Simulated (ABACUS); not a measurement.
# MgO (Fm-3m) in ABACUS: settings compared, part 3 of 3

ABACUS 3.10.1. Earlier steps stand in the parts before.

### Step 6. Equation of state, BLYP, 8.67 Å³/atom (volume scaled by 0.94)

Input file run_abacus.py:

```python
"""ABACUS run from a structure file: ASE reads it, the script writes STRU, KPT and INPUT."""
import re
import subprocess
from ase.io import read
from ase.units import Bohr

atoms = read("MgO.xyz")
atoms = atoms[(-atoms.numbers).argsort(kind="stable")]  # ABACUS lists atoms element by element
pseudo = {'Mg': '12_Mg_10_1.9_2.0_pbe_v1.0.upf', 'O': '08_O_6_1.2_1.4_pbe_n_v1.0.upf'}
orbital = {'Mg': 'Mg_confined-atom_8au_3s2p1d.orb', 'O': 'O_confined-atom_6au_2s2p1d.orb'}
magmoms = None
kmesh = [10, 10, 10]
params = {
    'suffix': 'MgO',
    'calculation': 'scf',
    'basis_type': 'lcao',
    'pseudo_dir': './',
    'orbital_dir': './',
    'symmetry': 1,
    'dft_functional': 'GGA_X_B88+GGA_C_LYP',
    'ecutwfc': 100,
    'pseudo_rcut': 10,
    'nspin': 1,
    'nbands': 12,
    'ks_solver': 'scalapack_gvx',
    'smearing_method': 'fd',
    'smearing_sigma': 0.00367493,
    'scf_thr': 1e-07,
    'scf_nmax': 100,
    'mixing_type': 'broyden',
    'mixing_beta': 0.7,
    'cal_force': 1,
    'cal_stress': 1,
    'out_mul': 1,
}

symbols = atoms.get_chemical_symbols()
elements = list(dict.fromkeys(symbols))
lines = ["ATOMIC_SPECIES"] + [f"{e} {atoms.get_masses()[symbols.index(e)]:.4f} {pseudo[e]}" for e in elements]
if orbital:
    lines += ["", "NUMERICAL_ORBITAL"] + [orbital[e] for e in elements]
lines += ["", "LATTICE_CONSTANT", f"{1 / Bohr:.10f}", "", "LATTICE_VECTORS"]
lines += [" ".join(f"{x:.10f}" for x in v) for v in atoms.cell]
lines += ["", "ATOMIC_POSITIONS", "Direct"]
for e in elements:
    lines += ["", e, "0.0", str(symbols.count(e))]
    for i, p in enumerate(atoms.get_scaled_positions(wrap=False)):
        if symbols[i] == e:
            mag = "" if magmoms is None else " mag " + " ".join(str(x) for x in (magmoms[i] if isinstance(magmoms[i], list) else [magmoms[i]]))
            lines.append(" ".join(f"{x:.10f}" for x in p) + " 1 1 1" + mag)
open("STRU", "w").write("\n".join(lines) + "\n")
open("KPT", "w").write("K_POINTS\n0\nGamma\n%d %d %d 0 0 0\n" % tuple(kmesh))
open("INPUT", "w").write("INPUT_PARAMETERS\n" + "".join(f"{k:<20s}{v}\n" for k, v in params.items()))

done = subprocess.run(['mpirun', '-np', '4', 'abacus'])
if done.returncode:
    raise SystemExit(done.returncode)
log = open("OUT.MgO/running_scf.log").read()
print("final energy (eV):", re.findall(r"FINAL_ETOT_IS (\S+)", log))
```

Input file MgO.xyz:

```xyz
2
Lattice="0.0000000000 2.0541934342 2.0541934342 2.0541934342 0.0000000000 2.0541934342 2.0541934342 2.0541934342 0.0000000000" Properties=species:S:1:pos:R:3 pbc="T T T"
Mg     0.0000000000      0.0000000000      0.0000000000
O      2.0541934342      2.0541934342      2.0541934342
```

Potentials or basis: SPMS ONCV 1.0 PBE, DZP LCAO (the cutoffs set its grid).

The run is started by

```console
OMP_NUM_THREADS=1 python run_abacus.py > log
```

running log:

```text
ABACUS v3.10.1

               Atomic-orbital Based Ab-initio Computation at UStc

 ------------------------------------------------------------------------------------

 READING GENERAL INFORMATION
                           global_out_dir = OUT.MgO/
                           global_in_card = INPUT
                               pseudo_dir = ./
                              orbital_dir = ./
                                    DSIZE = 4
                                    GSIZE = 1

 READING UNITCELL INFORMATION
                                    ntype = 2
                  lattice constant (Bohr) = 1.88973
              lattice constant (Angstrom) = 1

 READING ATOM TYPE 1
                               atom label = Mg
                      L=0, number of zeta = 3
                      L=1, number of zeta = 2
                      L=2, number of zeta = 1
             number of atom for this type = 1

 READING ATOM TYPE 2
                               atom label = O
                      L=0, number of zeta = 2
                      L=1, number of zeta = 2
                      L=2, number of zeta = 1
             number of atom for this type = 1

                        TOTAL ATOM NUMBER = 2
DIRECT COORDINATES
    atom                   x                   y                   z     mag                  vx                  vy                  vz
[... 350 lines left out ...]
 charge density convergence is achieved
 final etot is -1975.9328456 eV
 EFERMI = 12.939177671 eV

 STATE ENERGY(eV) AND OCCUPATIONS    NSPIN == 1
 1/47 kpoint (Cartesian) = 0.0000 0.0000 0.0000 (498 pws)
       1       -62.6395     0.00200000
       2       -29.3914     0.00200000
       3       -29.3914     0.00200000
       4       -29.3914     0.00200000
       5       -7.69520     0.00200000
       6        9.91521     0.00200000
       7        9.91521     0.00200000
       8        9.91521     0.00200000
       9        15.6177    1.08576e-26
      10        28.5082        0.00000
      11        28.5082        0.00000
      12        28.5082        0.00000
[... 57 lines left out ...]
 6/47 kpoint (Cartesian) = 0.12170 0.12170 0.12170 (478 pws)
       1       -62.6273     0.00800000
       2       -29.5041     0.00800000
       3       -29.4026     0.00800000
       4       -29.4026     0.00800000
       5       -6.15933     0.00800000
       6        4.98107     0.00800000
       7        9.16536     0.00800000
       8        9.16536     0.00800000
       9        18.6225    3.45516e-52
      10        23.7105        0.00000
      11        27.0926        0.00000
      12        27.0926        0.00000

[... levels at 41 further k points ...]

 correction force for each atom along direction 1 is 4.48568e-14
 correction force for each atom along direction 2 is 1.88773e-14
 correction force for each atom along direction 3 is 7.66049e-15
------------------------------------------------------------------------------------------
 TOTAL-FORCE (eV/Angstrom)
------------------------------------------------------------------------------------------
                       Mg1         0.0000000000         0.0000000000         0.0000000000
                        O1         0.0000000000         0.0000000000         0.0000000000
------------------------------------------------------------------------------------------

----------------------------------------------------------------
 TOTAL-STRESS (KBAR)
----------------------------------------------------------------
       229.9328796383         0.0000000000         0.0000000000
         0.0000000000       229.9328796383        -0.0000000000
         0.0000000000        -0.0000000000       229.9328796383
----------------------------------------------------------------
 TOTAL-PRESSURE: 229.932880 KBAR

 --------------------------------------------
 !FINAL_ETOT_IS -1975.9328455798899995 eV
 --------------------------------------------
```

INPUT:

```text
INPUT_PARAMETERS
suffix              MgO
calculation         scf
basis_type          lcao
pseudo_dir          ./
orbital_dir         ./
symmetry            1
dft_functional      GGA_X_B88+GGA_C_LYP
ecutwfc             100
pseudo_rcut         10
nspin               1
nbands              12
ks_solver           scalapack_gvx
smearing_method     fd
smearing_sigma      0.00367493
scf_thr             1e-07
scf_nmax            100
mixing_type         broyden
mixing_beta         0.7
cal_force           1
cal_stress          1
out_mul             1
```

Results:

* Free energy: -1975.9328 eV
* Pressure: 23.0 GPa
* Band gap on the k mesh: 5.70 eV, direct
* Mulliken charges: Mg +1.14; O -1.14 e

Caveat: the atomic orbitals were generated for these runs and aren't a published set; Mulliken charges move with the basis; the potentials were made for another functional, which shifts forces and pressure; the basis of atomic orbitals isn't converged, which shifts pressures, moduli and gaps.

### Step 7. Equation of state, BLYP, 9.04 Å³/atom (volume scaled by 0.98)

run_abacus.py is that of step 6.

Input file MgO.xyz:

```xyz
2
Lattice="0.0000000000 2.0829271338 2.0829271338 2.0829271338 0.0000000000 2.0829271338 2.0829271338 2.0829271338 0.0000000000" Properties=species:S:1:pos:R:3 pbc="T T T"
Mg     0.0000000000      0.0000000000      0.0000000000
O      2.0829271338      2.0829271338      2.0829271338
```

The run is started by

```console
OMP_NUM_THREADS=1 python run_abacus.py > log
```

It converged, with:

* Free energy: -1976.0171 eV
* Pressure: 13.9 GPa
* Band gap on the k mesh: 5.25 eV, direct
* Mulliken charges: Mg +1.14; O -1.14 e

Caveat: the atomic orbitals were generated for these runs and aren't a published set; Mulliken charges move with the basis; the potentials were made for another functional, which shifts forces and pressure; the basis of atomic orbitals isn't converged, which shifts pressures, moduli and gaps.

### Step 8. Equation of state, BLYP, 9.41 Å³/atom (volume scaled by 1.02)

run_abacus.py is that of step 7.

Input file MgO.xyz:

```xyz
2
Lattice="0.0000000000 2.1108892239 2.1108892239 2.1108892239 0.0000000000 2.1108892239 2.1108892239 2.1108892239 0.0000000000" Properties=species:S:1:pos:R:3 pbc="T T T"
Mg     0.0000000000      0.0000000000      0.0000000000
O      2.1108892239      2.1108892239      2.1108892239
```

The run is started by

```console
OMP_NUM_THREADS=1 python run_abacus.py > log
```

It converged, with:

| Quantity | Value |
| --- | --- |
| Free energy | -1976.0634 eV |
| Pressure | 6.4 GPa |
| Band gap on the k mesh | 4.84 eV, direct |
| Mulliken charges | Mg +1.13; O -1.13 e |

Caveat: the atomic orbitals were generated for these runs and aren't a published set; Mulliken charges move with the basis; the potentials were made for another functional, which shifts forces and pressure; the basis of atomic orbitals isn't converged, which shifts pressures, moduli and gaps.

### Step 9. Equation of state, BLYP, 9.77 Å³/atom (volume scaled by 1.06)

run_abacus.py is that of step 8.

Input file MgO.xyz:

```xyz
2
Lattice="0.0000000000 2.1381295086 2.1381295086 2.1381295086 0.0000000000 2.1381295086 2.1381295086 2.1381295086 0.0000000000" Properties=species:S:1:pos:R:3 pbc="T T T"
Mg     0.0000000000      0.0000000000      0.0000000000
O      2.1381295086      2.1381295086      2.1381295086
```

Potentials or basis: SPMS ONCV 1.0 PBE, DZP LCAO (the cutoffs set its grid).

The run is started by

```console
OMP_NUM_THREADS=1 python run_abacus.py > log
```

It converged, with:

```
Free energy            : -1976.0784 eV
Pressure               : 0.3 GPa
Band gap on the k mesh : 4.47 eV, direct
Mulliken charges       : Mg +1.13; O -1.13 e
```

Caveat: the atomic orbitals were generated for these runs and aren't a published set; Mulliken charges move with the basis; the potentials were made for another functional, which shifts forces and pressure; the basis of atomic orbitals isn't converged, which shifts pressures, moduli and gaps.

### Step 10. Equation of state, BLYP

No new run: the results of the series are fitted here.

Results:

- Equilibrium volume: 9.79 Å³/atom (rough: see the caveat)
- Bulk modulus: 147 GPa (rough)

Energy against volume, from the lowest point:
| volume (Å³/atom) | energy (meV/atom) |
| --- | --- |
| 8.668 | 72.78 |
| 9.037 | 30.67 |
| 9.406 | 7.51 |
| 9.775 | 0.00 |

Caveat: the atomic orbitals were generated for these runs and aren't a published set; the minimum lies near or beyond the end of the volumes run; the potentials were made for another functional, which shifts forces and pressure; the basis of atomic orbitals isn't converged, which shifts pressures, moduli and gaps.

### Step 11. Against experiment

Step 2. A measured gap of MgO is 7.83 eV (quoted in “Electronic structure of alkaline earth and post-transition metal oxides”, 2009, arxiv:0908.1581); the calculated 4.73 eV misses it by -3.10 eV. The value is that of PBEsol, without temperature or zero-point motion. Semilocal functionals fall short of measured gaps as a rule. The cell is a database's relaxed one, not the measured one, which moves gaps too.

Step 3. Measured gap of MgO: 7.83 eV (quoted in “Electronic structure of alkaline earth and post-transition metal oxides”, 2009, arxiv:0908.1581). This calculation gives 5.66 eV (-2.17 eV). The value is that of SCAN, without temperature or zero-point motion. The cell is a database's relaxed one, not the measured one, which moves gaps too.

Step 4. Measured gap of MgO: 7.83 eV (quoted in “Electronic structure of alkaline earth and post-transition metal oxides”, 2009, arxiv:0908.1581). This calculation gives 4.86 eV (-2.97 eV). The value is that of PBE in an atomic basis (PseudoDojo NC SR 0.4.1 PBE standard, DZP LCAO (the cutoffs set its grid)), whose error adds to the functional's,, without temperature or zero-point motion. Semilocal functionals fall short of measured gaps as a rule. The cell is a database's relaxed one, not the measured one, which moves gaps too.

Step 5. Measured gap of MgO: 7.83 eV (quoted in “Electronic structure of alkaline earth and post-transition metal oxides”, 2009, arxiv:0908.1581). This calculation gives 5.04 eV (-2.79 eV). The value is that of BLYP in an atomic basis (SPMS ONCV 1.0 PBE, DZP LCAO (the cutoffs set its grid)), whose error adds to the functional's,, without temperature or zero-point motion. Semilocal functionals fall short of measured gaps as a rule. The cell is a database's relaxed one, not the measured one, which moves gaps too.
